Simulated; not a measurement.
Does relaxation matter for the field gradients of Si3N4?

Start: an entry of the Crystallography Open Database (COD), atoms as given.

```
CELL_PARAMETERS angstrom
7.79100 0.00000 0.00000
-3.89550 6.74720 0.00000
0.00000 0.00000 5.64920
ATOMIC_POSITIONS crystal
Si 0.08010 0.50500 0.67990
Si 0.49500 0.57510 0.67990
Si 0.42490 0.91990 0.67990
Si 0.50500 0.08010 0.17990
Si 0.57510 0.49500 0.17990
Si 0.91990 0.42490 0.17990
Si 0.23500 0.14960 0.45840
Si 0.85040 0.08540 0.45840
Si 0.91460 0.76500 0.45840
Si 0.14960 0.23500 0.95840
Si 0.08540 0.85040 0.95840
Si 0.76500 0.91460 0.95840
N 0.00000 0.00000 0.50000
N 0.00000 0.00000 0.00000
N 0.33333 0.66667 0.63460
N 0.66667 0.33333 0.13460
N 0.65500 0.61170 0.45520
N 0.38830 0.04330 0.45520
N 0.95670 0.34500 0.45520
N 0.61170 0.65500 0.95520
N 0.04330 0.38830 0.95520
N 0.34500 0.95670 0.95520
N 0.31660 0.30840 0.72700
N 0.69160 0.00820 0.72700
N 0.99180 0.68340 0.72700
N 0.30840 0.31660 0.22700
N 0.00820 0.69160 0.22700
N 0.68340 0.99180 0.22700
```

Atoms are numbered from 1 in the order listed; like atoms form one site, named after its first atom.

Computed with an electronic-structure code: DFT, PBE, plane waves and PAW, scalar-relativistic, 420 eV cutoff, Γ-centred 4×4×5 k-points, Fermi–Dirac smearing 0.02 eV.

The largest force at the start is 7.1 eV/Å. Relaxing the ions at fixed cell moves them by 0.168 Å at most (atom 9, Si) and 0.101 Å rms. End positions:

```
CELL_PARAMETERS angstrom
7.79100 0.00000 0.00000
-3.89550 6.74720 0.00000
0.00000 0.00000 5.64920
ATOMIC_POSITIONS crystal
Si 0.08241 0.51202 0.68205
Si 0.48798 0.57040 0.68205
Si 0.42960 0.91759 0.68205
Si 0.51202 0.08241 0.18205
Si 0.57040 0.48798 0.18205
Si 0.91759 0.42960 0.18205
Si 0.25351 0.16746 0.47431
Si 0.83254 0.08604 0.47431
Si 0.91396 0.74649 0.47431
Si 0.16746 0.25351 0.97431
Si 0.08604 0.83254 0.97431
Si 0.74649 0.91396 0.97431
N 0.00000 0.00000 0.47505
N 0.00000 0.00000 0.97505
N 0.33333 0.66667 0.62526
N 0.66667 0.33333 0.12526
N 0.65562 0.61006 0.45482
N 0.38994 0.04556 0.45482
N 0.95444 0.34438 0.45482
N 0.61006 0.65562 0.95482
N 0.04556 0.38994 0.95482
N 0.34438 0.95444 0.95482
N 0.31518 0.31872 0.72075
N 0.68128 0.99645 0.72075
N 0.00355 0.68482 0.72075
N 0.31872 0.31518 0.22075
N 0.99645 0.68128 0.22075
N 0.68482 0.00355 0.22075
```

```json
{"site": "Si1", "atom": "1", "moved (Å)": "0.050", "first shell before": "4 N at 1.70–1.85 Å", "first shell after": "4 N at 1.74–1.76 Å", "V_zz before (10²¹ V/m²)": "3.80", "η before": "0.61"}
{"site": "Si7", "atom": "7", "moved (Å)": "0.168", "first shell before": "4 N at 1.62–1.86 Å", "first shell after": "4 N at 1.73–1.75 Å", "V_zz before (10²¹ V/m²)": "-3.62", "η before": "0.90"}
{"site": "N13", "atom": "13", "moved (Å)": "0.141", "first shell before": "3 Si at 1.62 Å", "first shell after": "3 Si at 1.74 Å", "V_zz before (10²¹ V/m²)": "-3.08", "η before": "0.00"}
{"site": "N15", "atom": "15", "moved (Å)": "0.053", "first shell before": "3 Si at 1.75 Å", "first shell after": "3 Si at 1.74 Å", "V_zz before (10²¹ V/m²)": "-4.75", "η before": "0.00"}
{"site": "N17", "atom": "17", "moved (Å)": "0.016", "first shell before": "3 Si at 1.70–1.76 Å", "first shell after": "3 Si at 1.75–1.76 Å", "V_zz before (10²¹ V/m²)": "-4.99", "η before": "0.15"}
{"site": "N23", "atom": "23", "moved (Å)": "0.093", "first shell before": "3 Si at 1.73–1.86 Å", "first shell after": "3 Si at 1.73–1.75 Å", "V_zz before (10²¹ V/m²)": "-4.59", "η before": "0.35"}
```

Q: How do the gradients change?

A: 

```json
{"site": "Si1", "atom": "1", "V_zz after": "-1.55", "η after": "0.96", "change of V_zz": "–"}
{"site": "Si7", "atom": "7", "V_zz after": "0.87", "η after": "0.72", "change of V_zz": "–"}
{"site": "N13", "atom": "13", "V_zz after": "-5.60", "η after": "0.00", "change of V_zz": "-2.52"}
{"site": "N15", "atom": "15", "V_zz after": "-3.89", "η after": "0.00", "change of V_zz": "+0.86"}
{"site": "N17", "atom": "17", "V_zz after": "-4.68", "η after": "0.12", "change of V_zz": "+0.31"}
{"site": "N23", "atom": "23", "V_zz after": "-4.51", "η after": "0.12", "change of V_zz": "+0.08"}
```

The largest change of V_zz along a kept axis is on N13, from -3.08 to -5.60. The whole tensor moves most on Si7, by 4.12 along its most changed direction. In per cent, |V_zz| changes by -18 to +82 on N (all sites that start above 0.5, bar those whose gradient vanishes or changes sign or whose main axis turns by over 40°). On N23 V_xx and V_yy change places (or their axes turn by over 50°), so the two values of η hide a larger change. On Si1, Si7 the largest principal value lies along another axis in the second run, so the two V_zz can't be compared directly. Forces this large mark an entry whose positions are poorly determined or wrongly transcribed.

Before: At this cell the principal stresses reach 5 GPa in size with PBE, which can matter for small gradients. The database positions are far from the calculated equilibrium, so these values describe the entry as written and may be far from the real compound's.
After: The database positions were far from equilibrium, so the relaxed structure may not be the compound's real one.

Of two timed runs behind this (inputs of 28 atoms), the shorter took 71 s of wall time and the longer 4.2 min, on one thread of Arm Neoverse V1. Launch command: `dft run input.yaml --threads 1 --pin off --max-ram 2560MiB --backend cpu --events-out ev --progress --plain --runs-dir out`. The hosts were shared, so the times are rough. The program was a development build.
